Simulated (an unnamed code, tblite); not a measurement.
## A script for PdCl₂ (GFN2-xTB)

These are simulated results from tblite 0.8.0, not measurements. The cell began as a database structure and was relaxed with r2SCAN+rVV10 in plane waves (unnamed code). All runs are without spin polarisation.

It is orthorhombic, Pnnm (No. 58); conventional cell a = 3.681 Å, b = 10.843 Å, c = 3.374 Å, 22.45 Å³ an atom. Around Pd lie 4 Cl at 2.32 Å; around Cl lie 2 Pd at 2.32 Å.

tblite solves periodic systems at the zone centre alone, so the script builds a cluster of 3×1×3 conventional cells (54 atoms), which folds in a coarse mesh of k points.

The script, run.py:

```python
import json
from ase import Atoms
from ase.build import make_supercell
from ase.units import Bohr, GPa, Hartree
from tblite.interface import Calculator

atoms = Atoms(['Pd', 'Pd', 'Cl', 'Cl', 'Cl', 'Cl'],
              cell=[[3.67963223, 0.0, 0.09738471], [0.0, 3.37445123, 0.0], [-0.28693631, 0.0, 10.8387558]],
              scaled_positions=[[0.0, 0.5, 0.0], [0.5, 0.0, 0.5], [0.331237316, 0.5, 0.365446977], [0.668762684, 0.5, 0.634553023], [0.168768916, 0.0, 0.865448412], [0.831231084, 0.0, 0.134551588]],
              pbc=True)
cluster = make_supercell(atoms, [[-3, 0, 0], [0, 0, -1], [0, -3, 0]])
calc = Calculator('GFN2-xTB', cluster.numbers, cluster.positions / Bohr, lattice=cluster.cell[:] / Bohr, periodic=cluster.pbc)
calc.set('temperature', 0.02 / Hartree)
calc.set('max-iter', 150)
res = calc.singlepoint()
levels = res.get('orbital-energies') * Hartree
nv = round(res.get('orbital-occupations').sum() / 2)
cells = len(cluster) // len(atoms)
out = {'energy_per_cell': res.get('energy') * Hartree / cells, 'homo': levels[nv - 1], 'lumo': levels[nv],
       'stress': (-res.get('virial') * Hartree / cluster.get_volume() / GPa).tolist(), 'charges': res.get('charges')[:len(atoms)].tolist(), 'electrons': 2 * nv / cells}
json.dump(out, open('results.json', 'w'))
for key, value in out.items():
    print(key, value)
```

Command: `python run.py`.

Output:

```
------------------------------------------------------------
  cycle        total energy    energy error   density error
------------------------------------------------------------
      1     -247.3035557144  -2.4746391E+02   5.6274457E-01
      2     -247.4140060606  -1.1045035E-01   5.8620184E-01
      3     -246.9317292708   4.8227679E-01   6.2315951E-01
      4     -247.7712972584  -8.3956799E-01   2.1119944E-01
      5     -248.1644428815  -3.9314562E-01   1.1439115E-01
      6     -248.4563395628  -2.9189668E-01   2.5275711E-02
      7     -248.4647946988  -8.4551359E-03   1.0541363E-02
      8     -248.4649162865  -1.2158777E-04   5.8135481E-03
      9     -248.4650475537  -1.3126713E-04   3.6893067E-03
     10     -248.4651408988  -9.3345155E-05   4.4038150E-04
     11     -248.4651402853   6.1351375E-07   6.6783445E-04
     12     -248.4651419820  -1.6967349E-06   1.5417557E-04
     13     -248.4651421323  -1.5023892E-07   5.4594659E-05
     14     -248.4651420855   4.6789069E-08   9.0455762E-05
     15     -248.4651421604  -7.4920450E-08   1.1193836E-05
------------------------------------------------------------

energy_per_cell -751.2312107695682
homo -12.393615851389038
lumo -10.691869974889048
stress [[-5.542276766753797, 6.064980376093688e-08, 0.05032251083205887], [6.06498037358434e-08, -1.1102886578777695, 2.031910669343918e-07], [0.05032251083205888, 2.0319106697301172e-07, -7.447763946612121]]
charges [-0.12948747738563604, -0.1295526193382518, 0.064769383699988, 0.06476813569567164, 0.06473836508921191, 0.06473644347797976]
electrons 48.0
```

The cycle table is in hartree for the whole cluster, and the lines after it are in eV (the energy for one cell). The printed stress is in GPa and positive in compression, and the pressure is its mean diagonal.

GFN2-xTB gives a gap of 1.70 eV. On the same cell, plane-wave PBE (unnamed code, 8×8×2 k points and the special points) gives a gap of 0.72 eV and r2SCAN a gap of 0.99 eV; on shared hosts these took about 16 and 43 core-seconds on the 6-atom cell. Semilocal gaps usually lie below measured ones. xTB was fitted to molecules, so gaps, charges and pressures of solids can be far off, and the gap also depends on the size of the cluster.

The same script was run on cells scaled at fixed shape and fractional coordinates:

| volume (Å³/atom) | energy (meV/atom) | pressure (GPa, positive in compression) | gap (eV) |
| --- | --- | --- | --- |
| 19.75 | -14.4 | 3.92 | 2.03 |
| 21.10 | -25.2 | -1.10 | 1.87 |
| 22.45 | 0.0 | -4.70 | 1.70 |
| 23.79 | 50.6 | -7.19 | 1.53 |
| 25.14 | 118.6 | -8.90 | 1.37 |

A Birch-Murnaghan fit puts the minimum at 20.76 Å³/atom, 7.5 % below the given cell, with a bulk modulus of 71.6 GPa at fixed shape.

xTB was fitted mostly to molecules, and a small cluster samples few k points, so gaps, pressures and kinks along a curve can be far from a solid's.

Spin-orbit coupling is left out.
